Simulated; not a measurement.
**TaF3: the effect of functional**

Crystal: TaF3.

```
Ta F
1.0
     3.92704    0.00000    0.00000
     0.00000    3.92704    0.00000
     0.00000    0.00000    3.92704
Ta F
1 3
Direct
  0.00000 0.00000 0.00000
  0.00000 0.00000 0.50000
  0.00000 0.50000 0.00000
  0.50000 0.00000 0.00000
```

The cell isn't the ideal one: volume scaled by 1.02.

Alike in all runs:

* Program: an electronic-structure code
* Task: single point
* Potentials or basis: built-in PAW
* Cutoff: 420 eV (not typed: the program's choice for these potentials)
* k mesh: 7 × 7 × 7
* Occupations: fermi-dirac, width 0.05 eV
* Spin: no spin polarisation

Question: One run gave: pressure 16.7 GPa. Which functional did it use?
A. PBE
B. PBEsol
C. LDA

Answer: B.

| functional | pressure (GPa) |
| --- | --- |
| LDA | 12.0 |
| PBE | 21.7 |
| PBEsol | 16.7 |

Caveats: the PAW data sets come from PBE, with cores solved anew for the run's functional, which leaves a small shift of forces and pressure (some runs).

Wall time of the runs with 4 atoms in the input: PBEsol single point, 1.7 s; LDA single point, 2.7 s; PBE single point, 3.1 s. They ran on one thread of Intel Xeon at 2.3 GHz. The times give a sense of scale, and aren't a controlled comparison. The hosts were shared with other jobs. The program was a development build.
